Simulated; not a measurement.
The system is SiC (Moissanite 3C).

```
Si C
1.0
     0.00000    2.17900    2.17900
     2.17900    0.00000    2.17900
     2.17900    2.17900    0.00000
Si C
1 1
Direct
  0.00000 0.00000 0.00000
  0.75000 0.75000 0.75000
```

Program: an electronic-structure code. Alike in all runs: cell as given.

Order these runs on this cell by their band gap on the k mesh, lowest first.
A. level r2SCAN; potentials or basis built-in PAW; spin off; k mesh 6 × 6 × 6; cutoff (eV) 500; smearing fermi-dirac 0.05 eV; points for each segment of the path 14
B. level HSE06; potentials or basis built-in PAW; spin off; k mesh 6 × 6 × 6; cutoff (eV) 420; smearing fermi-dirac 0.05 eV; points for each segment of the path 4
C. level PBEsol+D3(BJ); potentials or basis PseudoDojo standard (PBEsol files); spin off; k mesh 10 × 10 × 10; cutoff (eV) 1116; smearing gaussian 0.05 eV
D. level HF; potentials or basis built-in PAW; spin off; k mesh 6 × 6 × 6; cutoff (eV) 420; smearing fermi-dirac 0.05 eV; points for each segment of the path 4
E. level CAM-B3LYP+D4; potentials or basis JTH PAW; spin collinear, program default start; k mesh 7 × 7 × 7; cutoff (eV) 780; smearing fermi-dirac 0.05 eV

C (1.24 eV), A (1.71 eV), B (2.23 eV), E (5.64 eV), D (8.68 eV).

Caveats: the density of states is complete only up to the lowest level of the last band computed (some runs); odd divisions of the mesh miss points on the zone boundary, where band edges often lie, so the gap on the mesh can be too wide (some runs).

A k mesh can miss the band edges.

Not every run made on this cell is shown here.

Timing: 5 timed runs behind this (inputs of 2 atoms) took 3 to 67 s of wall time each (median 51 s), on 1 to 2 threads of various AMD EPYC, Arm Neoverse and Intel Xeon processors. Of these: r2SCAN band structure, 3 s on one thread; HF band structure, 51 s on 2 threads; HSE06 band structure, 57 s on 2 threads; CAM-B3LYP+D4 single point, 67 s on one thread. Each time covers all that its run computed. The hosts were shared, and the program was a development build.
